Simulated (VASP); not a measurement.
## GaSb: core levels with RPBE+D3

GaSb:

```xyz
2
Lattice="0.0760 3.1048 3.1386 3.0263 0.0894 3.1251 3.0600 3.1250 0.0557" Properties=species:S:1:pos:R:3 pbc="T T T"
Sb    4.6217    4.7394    4.7395
Ga    0.0000    0.0000    0.0000
```

The cell isn't the ideal one: cell strained at random at fixed volume.

```
Program                : VASP 6.6.1
Task                   : core levels
Functional             : RPBE
Dispersion             : D3
Potentials or basis    : VASP PAW PBE potentials, release 64 (Sb_d_GW, Ga_d_GW)
Cutoff                 : 600 eV
k mesh                 : 6 × 6 × 6
Occupations            : gaussian, width 0.01 eV
Spin                   : spin-orbit coupling, no magnetisation
Further INCAR settings : ALGO = Normal; EDIFF = 1e-06
```

| Quantity | Value |
| --- | --- |
| Pressure | 1.7 GPa |
| Largest force | 0.331 eV/Å |
| Valence electrons inside the program's atomic spheres | Sb 12.82; Ga 11.64 |
| Dispersion energy per atom | -0.347 eV |

Forces on the atoms (eV/Å):
```
Sb   0.160  0.074  0.280
Ga  -0.160 -0.074 -0.280
```

Stress tensor (GPa, compression positive):
```
 2.32 -2.18 -0.73
-2.18  1.58 -1.26
-0.73 -1.26  1.06
```

Core levels (eV, on the scale of the bands):
| atom | levels |
| --- | --- |
| 1 Sb | 1s -30289.5, 2s -4601.4, 2p -4129.5, 3s -895.1, 3p -741.4, 3d -506.9, 4s -140.1, 4p -93.1 |
| 2 Ga | 1s -10220.6, 2s -1254.0, 2p -1090.5, 3s -140.1, 3p -90.8 |

Wall time 24 min on 1 thread of Intel(R) Xeon(R) 6975P-C (Granite Rapids), with other jobs on the host, peak memory 1 GiB.

Caveat: the PAW data sets were made with another functional, which shifts forces and pressure a little.
